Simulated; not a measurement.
The system is MnPt.

```
CELL_PARAMETERS angstrom
2.83000 0.00000 0.00000
0.00000 2.83000 0.00000
0.00000 0.00000 3.66000
ATOMIC_POSITIONS crystal
Pt 0.50000 0.50000 0.50000
Mn 0.00000 0.00000 0.00000
```

| Item | Value |
| --- | --- |
| Program | unnamed code |
| Task | relaxation of cell and atoms |
| Functional | RPBE |
| Dispersion | D3(BJ) |
| Potentials or basis | all-electron LAPW, scalar-relativistic |
| Basis error allowed | 0.001 eV/atom |
| k mesh | 9 × 9 × 7 |
| Occupations | fermi-dirac, width 0.05 eV |
| Spin | collinear spin, ferromagnetic start |
| Starting moments | [0.0, 4.0] μB |

At the start: volume 14.66 Å³/atom.

**Question.** Where does the relaxation end?

**Answer.** Over 5 steps the energy falls by 141.7 meV/atom and the volume is 12.90 Å³/atom (-12.0 %); space group P4/mmm (No. 123, to 0.05 Å); moment 3.76 μB per cell.

Step by step:
| step | energy change (eV) | largest force (eV/Å) | volume (Å³) |
| --- | --- | --- | --- |
| 1 | 0.0000 | 0.0000 | 29.31 |
| 2 | -0.2832 | 0.0000 | 25.75 |
| 3 | -0.2833 | 0.0000 | 25.78 |
| 4 | -0.2833 | 0.0000 | 25.81 |
| 5 | -0.2833 | 0.0000 | 25.81 |

Final structure:
```xyz
2
Lattice="2.7295 0.0000 0.0000 0.0000 2.7295 0.0000 0.0000 0.0000 3.4641" Properties=species:S:1:pos:R:3 pbc="T T T"
Pt    1.3647    1.3647    1.7320
Mn    0.0000    0.0000    0.0000
```

Caveat: the volume moved by -12 % from the deposited cell, more than functionals usually miss.

Time and hardware: the RPBE+D3(BJ) cell relaxation behind this (2 atoms in its input) took 1.9 min on 2 threads of Arm Neoverse V2, with a peak memory of 0.61 GiB. Launch command: `dft run input.yaml --threads 2 --pin off --max-ram 6144MiB --backend cpu --events-out ev --progress --plain --runs-dir out`. The host was shared, so the time is rough. The program was a development build.
